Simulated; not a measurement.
**Sc3InB: all-electron results**

```xyz
5
Lattice="4.5600 0.0000 0.0000 0.0000 4.5600 0.0000 0.0000 0.0000 4.5600" Properties=species:S:1:pos:R:3 pbc="T T T"
Sc    0.0000    2.2800    2.2800
Sc    2.2800    0.0000    2.2800
Sc    2.2800    2.2800    0.0000
In    0.0000    0.0000    0.0000
B     2.2800    2.2800    2.2800
```

Atom numbers follow the list: Sc1, Sc2, Sc3, In4, B5.

Conventional cell: a = 4.560 Å, b = 4.560 Å, c = 4.560 Å, α = 90.00°, β = 90.00°, γ = 90.00°. Sc (atom 1) has 2 B at 2.28 Å as nearest neighbours. In (atom 4) has 12 Sc at 3.22 Å as nearest neighbours. Around B (atom 5) lie 6 Sc at 2.28 Å.

The geometry is COD entry 1511189, unchecked; take it as a test cell.

Spin polarisation is left out, and whether a magnetic state lies lower isn't shown here.

Spin–orbit coupling is left out, though it moves levels of the heavy atoms by tenths of an eV or more.

Levels of theory: DFT, PBE, all-electron LAPW, scalar-relativistic; DFT, PBE, PAW with the program's default frozen-core files, scalar-relativistic.

For LAPW: a Γ-centred 6×6×6 k mesh, Fermi–Dirac smearing of 0.03 eV, basis error target 1 meV/atom, no spin polarisation. PAW takes a cutoff of 420 eV at this cell. The runs share mesh, smearing and spin set-up. Values come from LAPW unless marked.

```json
{
 "Pressure at this cell": "7.70 GPa",
 "Band gap": "none: with an odd electron count and no spin polarisation the bands can't all be full, a metal in this set-up (spin order or a larger cell could open a gap)",
 "Density of states at the Fermi level (0.2 eV bin)": "5.32 states/eV per cell",
 "Löwdin charges (with 0.13 e of the cell spilling out of the atomic basis, so their sizes and signs hang on that basis)": "Sc1 0.78, In4 -1.13, B5 -1.10 e",
 "Bader charges (from the PAW run)": "Sc1 +1.38, In4 -1.85, B5 -2.30 e",
 "Volume per atom": "18.96 Å³"
}
```

Of two timed runs behind this (inputs of 5 atoms), the shorter needed 16 s of wall time and the longer 19 s, on 2 threads (processor not recorded). The program was a development build.
